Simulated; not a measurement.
## MgPd: pressure against volume per atom

All results are calculated. Periodic Kohn-Sham DFT of a crystal at fixed atoms; pressure and stress are positive in compression; the energy is the free energy less that of spherical unpolarised free atoms; site moments are those in the method's own spheres, positive along +z.

Cell of the first row (space group Pm-3m, No. 221):
```
CELL_PARAMETERS angstrom
3.09550 0.00000 0.00000
0.00000 3.09550 0.00000
0.00000 0.00000 3.09550
ATOMIC_POSITIONS crystal
Mg 0.00000 0.00000 0.00000
Pd 0.50000 0.50000 0.50000
```

Settings of every row: method all-electron PAW; functional PBEsol; relativity scalar; k mesh 12x12x12; filling fermi-dirac; smearing width 0.03 eV; nucleus gaussian.

Atom start moment: 0 on all atoms.

| row | volume per atom (Å³) | pressure (GPa) |
| --- | --- | --- |
| 1 | 14.831 | 5.135 |
| 2 | 15.146 | 2.559 |
| 3 | 15.462 | 0.258 |
| 4 | 15.619 | -0.799 |
| 5 | 15.777 | ? |
| 6 | 15.935 | -2.741 |
| 7 | 16.093 | -3.633 |
| 8 | 16.408 | -5.269 |
| 9 | 16.724 | -6.725 |

Question: what pressure should row 5 give?

Worked fit of pressure. Take u = (V_r/V)^(2/3) − 1 with V_r = 15.777 Å³ an atom, which is twice the finite (Eulerian) strain; such expansions in the strain, on which the Birch-Murnaghan equation of state is built, carry the rest volume and the bulk modulus. The shown rows have u = 0.04208, 0.02758, 0.01354, 0.00673, -0.00662, -0.01313, -0.02581, -0.03812. Least squares give pressure = −1.7972 + 145.599 × u + 440.58 × u² + 333 × u³ GPa; a parabola predicts inner rows, each left out in turn, worse (root mean square 0.0058 against 0.0024 GPa). The rows lie off it by 0.000, -0.002, 0.002, -0.002, 0.001, 0.001, -0.002, 0.001. The pressure vanishes at u = 0.0119, or V = 15.5 Å³ an atom, and there the bulk modulus at fixed shape and fractions is B = −V dP/dV = (2/3)(1 + u) dP/du = 105 GPa. The withheld row has u = 0, so the fit gives −1.7972 + 145.599 × (0) + 440.58 × (0)² + 333 × (0)³ = -1.797 GPa.

The calculation gave -1.798 GPa. The fit lies 0.001 GPa (0.0084 % of the column's range) above it, one unit of the last digit.

Timing: 9 timed runs behind this (inputs of 2 atoms) took 5 to 8.4 s of wall time each (median 5.1 s), on one thread of Arm Neoverse V2. Launch command: `dft run input.yaml --threads 1 --pin off --max-ram 3072MiB --backend cpu --events-out ev --progress --plain --runs-dir out`. The hosts were shared, and the program was a development build.
